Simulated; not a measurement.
Level of theory: DFT PBE, scalar-relativistic, plane waves, PAW. Settings: cutoff 420 eV, Γ-centred meshes no coarser than 0.19 Å⁻¹ for metals and 0.3 Å⁻¹ for insulators (2π included), Gaussian smearing.

These are static lattice energies at zero pressure. Larger cells and other orderings weren't all tried, so the list isn't exhaustive. For metals, differences of a few meV/atom aren't resolved. No dispersion correction is applied, so the spacing between layers, chains or molecules is poorly fixed, and with it the volume and density (Te3As2 C2/m). Spin–orbit coupling is left out. No run is spin-polarised.

Q: Which of these relaxed structures of Te₃As₂ is the lowest in energy?
A. Space group C2/m (No. 12), monoclinic, a = 15.003 Å, b = 4.070 Å, c = 10.146 Å, β = 95.8°. Te on Wyckoff site i (2 atoms of the primitive cell) is coordinated by 2 As at 2.77 Å and 1 As at 2.99 Å; around Te on Wyckoff site i (2 atoms of the primitive cell) lie 1 As at 2.66 Å, 2 As at 2.98 Å and 2 As at 3.28 Å; Te on Wyckoff site i (2 atoms of the primitive cell) has 3 As at 2.80–2.84 Å; As on Wyckoff site i (2 atoms of the primitive cell) has 6 Te at 2.80–2.99 Å.
B. Space group Pn-3m (No. 224), cubic, a = 6.903 Å. Te has 4 As at 2.99 Å and 4 Te at 3.45 Å; As is coordinated by 6 Te at 2.99 Å.

A: A. The C2/m (No. 12) one; the other lies 318 meV/atom higher.

Cost: 4 of the runs behind this (PBE cell relaxation; inputs of 2 to 10 atoms) took 3.1 s to 2.4 min of wall time each, on 1 to 4 threads of Arm Neoverse V2 or Intel Xeon 6975P-C (Granite Rapids), where recorded. Some hosts were shared with other jobs. The program was a development build.
